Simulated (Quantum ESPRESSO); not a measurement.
Crystal: K2S.

```
K S
1.0
     0.00000    3.70694    3.70694
     3.70694    0.00000    3.70694
     3.70694    3.70694    0.00000
K S
2 1
Direct
  0.25000 0.25000 0.25000
  0.75000 0.75000 0.75000
  0.00000 0.00000 0.00000
```

The cell is a database's computed one.

Base run:

```yaml
Program: Quantum ESPRESSO 7.5
Functional: WC
Potentials_or_basis: PseudoDojo 0.4.1 SR PBE standard
Cutoff: 1007 eV
Density_cutoff: 4027 eV
k_mesh: 4 × 4 × 4, shifted
Occupations: fermi-dirac, width 0.05 eV
Spin: no spin polarisation
```

Its results: pressure -0.5 GPa; electronic dielectric tensor (diagonal) 3.14.

Q: After a change of settings the same cell gave: pressure 0.0 GPa; electronic dielectric tensor (diagonal) 3.08. Which change was it?
A. functional from WC to LDA; potentials or basis from PseudoDojo 0.4.1 SR PBE standard to PseudoDojo 0.4.1 SR LDA standard; cutoff from 1007 eV to 980 eV; density cutoff from 4027 eV to 3918 eV
B. functional from WC to BLYP
C. functional from WC to AM05

A: C.

Caveats: the potentials were made for another functional, which shifts forces and pressure.

Runs at the PBE level aren't shown here.

Timing: 5 timed runs behind this (inputs of 3 atoms) took 3 to 6.2 min of wall time each (median 5.8 min), on one thread of Intel Xeon Platinum 8375C (Ice Lake). The hosts were shared, so the times are rough.
